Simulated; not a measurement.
Structure: a 10-atom cell of AgTaO3 started from a crystallographic database, at its r2SCAN minimum. Around Ta lie 6 O at 1.97–2.01 Å; around Ag lie 3 O at 2.44 Å; around O lie 2 Ta at 1.97–2.01 Å and 1 Ag at 2.44 Å.

Space group R3c:H (No. 161). a = 5.522 Å, b = 5.522 Å, c = 13.763 Å, α = 90.00°, β = 90.00°, γ = 120.00°

| atom | site | symmetry | x | y | z |
| --- | --- | --- | --- | --- | --- |
| Ta | 6a | 3. | 0.0000 | 0.0000 | 0.0011 |
| Ag | 6a | 3. | 0.6667 | 0.3333 | 0.0836 |
| O | 18b | 1 | 0.6662 | 0.8910 | 0.0821 |

3 runs of a PAW code on this cell differ in the functional (and in the settings that go with it). Levels are in eV from each run's valence top; v1 is the last filled band, c1 the first empty one.

Run A, mean stress -0.2 GPa (compression positive):
```
point     v4     v3     v2     v1    c1    c2
    Γ  -0.79  -0.52  -0.13  -0.13  3.60  3.62
    T  -0.28  -0.28  -0.28  -0.28  5.17  5.17
   H₂  -0.44  -0.44  -0.22  -0.22  4.80  4.80
    L  -0.30  -0.30  -0.07  -0.07  5.19  5.19
   S₀  -0.58  -0.31  -0.21  -0.12  4.19  5.52
    F  -0.28  -0.18  -0.10  -0.10  3.44  5.59
```

Run B, mean stress 0.0 GPa (compression positive):
```
point     v4     v3     v2     v1    c1    c2
    Γ  -0.77  -0.56  -0.20  -0.20  2.50  2.52
    T  -0.27  -0.27  -0.27  -0.27  3.96  3.96
   H₂  -0.39  -0.39  -0.21  -0.21  3.61  3.61
    L  -0.29  -0.29  -0.07  -0.07  3.97  3.97
   S₀  -0.48  -0.30  -0.21  -0.12  3.05  4.27
    F  -0.26  -0.20  -0.10  -0.09  2.33  4.34
```

Run C, mean stress -0.3 GPa (compression positive):
```
point     v4     v3     v2     v1    c1    c2
    Γ  -0.79  -0.54  -0.13  -0.13  4.35  4.37
    T  -0.28  -0.28  -0.28  -0.28  5.93  5.93
   H₂  -0.45  -0.45  -0.23  -0.23  5.57  5.57
    L  -0.30  -0.30  -0.07  -0.07  5.95  5.95
   S₀  -0.58  -0.31  -0.21  -0.12  4.95  6.29
    F  -0.28  -0.19  -0.10  -0.10  4.18  6.36
```

Problem. Match the runs to r2SCAN, HSE06, PBE0.

Solution. A is HSE06, B is r2SCAN, C is PBE0. In order of the gap: r2SCAN 2.33, HSE06 3.44, PBE0 4.18 eV.

(Simulation; spin polarisation is off.)

No spin-orbit coupling is included; it can move band edges with weight on the heavy atoms by tenths of an eV.

The program warns that its thresholds are loose for a hybrid's stress.

The meshes of the hybrids are coarse, so their gaps aren't converged to the digits shown.

Wall time of the runs with 10 atoms in the input: PBE band structure, 17 s on 2 threads; r2SCAN single point, 18 s on 2 threads; PBE0 single point, 65 s on one NVIDIA H100 GPU, with 2 threads; PBE relaxation, 82 s on 2 threads; r2SCAN relaxation, 1.8 min on 2 threads; HSE06 single point, 1.9 min on one NVIDIA H100 GPU, with 2 threads. They ran on 2 threads of AMD EPYC 7R13 (Zen 3), plus one NVIDIA H100 GPU for 2 of the runs. This isn't a like-for-like benchmark. The hosts were shared, so the times are rough. The program was a development build.
